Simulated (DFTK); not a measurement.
TlCl under changes of volume

One of the cells (33.372 Å³/atom); the others are scaled copies at fixed shape and fractional positions:

```xyz
2
Lattice="0.0000 3.2196 3.2196 3.2196 0.0000 3.2196 3.2196 3.2196 0.0000" Properties=species:S:1:pos:R:3 pbc="T T T"
Tl    0.0000    0.0000    0.0000
Cl    3.2196    3.2196    3.2196
```

The cell comes from a database or a generator and needn't be the stable form of this composition.

```yaml
Program: DFTK 0.8.2
Functional: PBE
Potentials_or_basis: dojo.nc.sr.pbe.v0_4_1.standard.upf (PBE)
Cutoff: 1007 eV
k_mesh: 7 × 7 × 7
Occupations: fermi-dirac, width 0.05 eV
Spin: no spin polarisation
```

```csv
volume (Å³/atom),energy over the lowest point (meV/atom),pressure (GPa),gap on the mesh (eV)
31.370,?,?,?
32.037,14.50,1.8,2.61
32.705,7.98,1.3,2.67
33.372,3.53,0.8,2.73
34.040,0.94,0.4,2.78
34.707,0.00,0.0,2.83
35.375,0.53,-0.3,2.87
```

What does the run at 31.370 Å³/atom give?

Energy over the lowest point 23.36 meV/atom; pressure 2.4 GPa; gap on the mesh 2.55 eV.

Worked out: A Birch-Murnaghan fit of order 3 (a polynomial in V^(-2/3)) to the other rows has its minimum at 34.79 Å³/atom with B0 = V·E''(V) = 18.2 GPa and B' = 4.9. It gives 23.34 meV/atom at 31.370 Å³/atom, against the run's 23.36, and -dE/dV = 2.4 GPa, against 2.4. A straight line through the other rows of the gap, of slope 2.64 eV per unit of ln V (its deformation potential), extrapolates to 2.56 eV, against the run's 2.55.

Energies are extrapolated to zero smearing.

Caveats: spin-orbit coupling is left out, which as a rule narrows the gap of such compounds by several tenths of an eV; an odd mesh through Γ misses points on the zone boundary, where band edges often lie.

Time and hardware: 7 timed runs behind this (PBE single point; inputs of 2 atoms) needed 45 to 69 s of wall time each (median 51 s), on one thread of Intel Xeon Platinum 8488C (Sapphire Rapids). Launch command: `julia --threads=1 run.jl`. The hosts were shared with other jobs, which can slow a run.
